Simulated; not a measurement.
A relaxation computed with an electronic-structure code, from input to last step.

```yaml
crystal:
  lattice:
    - [4.5732721193, 0.0, 0.0]
    - [0.0, 4.5733088494, 0.0]
    - [0.0, 0.0, 3.0804737773]
  atoms:
    - { symbol: V, position: [0.0, 0.0, 0.5], spin: 0.95 }
    - { symbol: V, position: [0.5, 0.5, 0.0], spin: 0.95 }
    - { symbol: O, position: [0.2989703433, 0.2989852329, 0.5] }
    - { symbol: O, position: [0.7010296567, 0.7010147671, 0.5] }
    - { symbol: O, position: [0.2010296567, 0.7989852329, 0.0] }
    - { symbol: O, position: [0.7989703433, 0.2010147671, 0.0] }
basis:
  ecutwfc: 420
kpoints:
  mp_grid: { grid: [6, 6, 10] }
hamiltonian:
  xc: pbe
  hubbard: { sites: [{ species: V, l: d, u_eff: 3.25 }] }
scf:
  occupations: { method: gaussian, width: 0.02 }
output:
  forces: true
  stress: true
  eigenvalues: true
  populations: true
magnetization:
  spin_polarized: true
relax:
  adjacent_minimum: "off"
  f_tol: 0.01
  max_steps: 30
  cell: { stress_tol: 0.1, fix: [volume] }
```

```bash
dft run input.yaml --threads 2 --pin off --max-ram 5120MiB --backend cpu --events-out ev --progress --plain --runs-dir out
```

The calculation used DFT PBE+U, scalar-relativistic, plane waves, PAW.

The volume is held at 1.06 times that of the relaxed cell.

Of 4 frames 3 are shown, positions in Å and forces in eV/Å; the SCF threshold varies from step to step. Steps run on the plane waves of an earlier cell, with a Pulay correction in the pressure. The basis is chosen afresh for the last frame, the zero of the energies, and at times for earlier ones too; energy and pressure step there, also at an unchanged geometry.

```xyz
6
Lattice="4.5733 0.0000 0.0000 0.0000 4.5733 0.0000 0.0000 0.0000 3.0805" Properties=species:S:1:pos:R:3:forces:R:3 pbc="T T T" step=1 free_energy_over_end_meV_per_atom=0.06 pressure_GPa=-12.03
V     0.0000    0.0000    1.5402    0.0000    0.0000    0.0000
V     2.2866    2.2867    0.0000    0.0000    0.0000    0.0000
O     1.3673    1.3674    1.5402    0.0162    0.0160    0.0000
O     3.2060    3.2060    1.5402   -0.0162   -0.0160    0.0000
O     0.9194    3.6540    0.0000   -0.0162    0.0160    0.0000
O     3.6539    0.9193    0.0000    0.0162   -0.0160    0.0000
6
Lattice="4.5758 0.0000 0.0000 0.0000 4.5758 0.0000 0.0000 0.0000 3.0771" Properties=species:S:1:pos:R:3:forces:R:3 pbc="T T T" step=2 free_energy_over_end_meV_per_atom=0.04 pressure_GPa=-12.02
V     0.0000    0.0000    1.5386    0.0000    0.0000    0.0000
V     2.2879    2.2879    0.0000    0.0000    0.0000    0.0000
O     1.3678    1.3678    1.5386    0.0213    0.0213    0.0000
O     3.2080    3.2080    1.5386   -0.0213   -0.0213    0.0000
O     0.9201    3.6557    0.0000   -0.0213    0.0213    0.0000
O     3.6557    0.9201    0.0000    0.0213   -0.0213    0.0000
6
Lattice="4.5778 0.0000 0.0000 0.0000 4.5778 0.0000 0.0000 0.0000 3.0744" Properties=species:S:1:pos:R:3:forces:R:3 pbc="T T T" step=4 free_energy_over_end_meV_per_atom=0.00 pressure_GPa=-11.99
V     0.0000    0.0000    1.5372    0.0000    0.0000    0.0000
V     2.2889    2.2889    0.0000    0.0000    0.0000    0.0000
O     1.3698    1.3698    1.5372    0.0094    0.0093    0.0000
O     3.2080    3.2080    1.5372   -0.0094   -0.0093    0.0000
O     0.9191    3.6587    0.0000   -0.0094    0.0093    0.0000
O     3.6587    0.9191    0.0000    0.0094   -0.0093    0.0000
```

Time: 91 s on 2 threads of Arm Neoverse V1, on a shared host, peak memory 0.76 GiB.

The state reached may not be the lowest one. Moments started parallel, and an antiferromagnetic order may lie lower.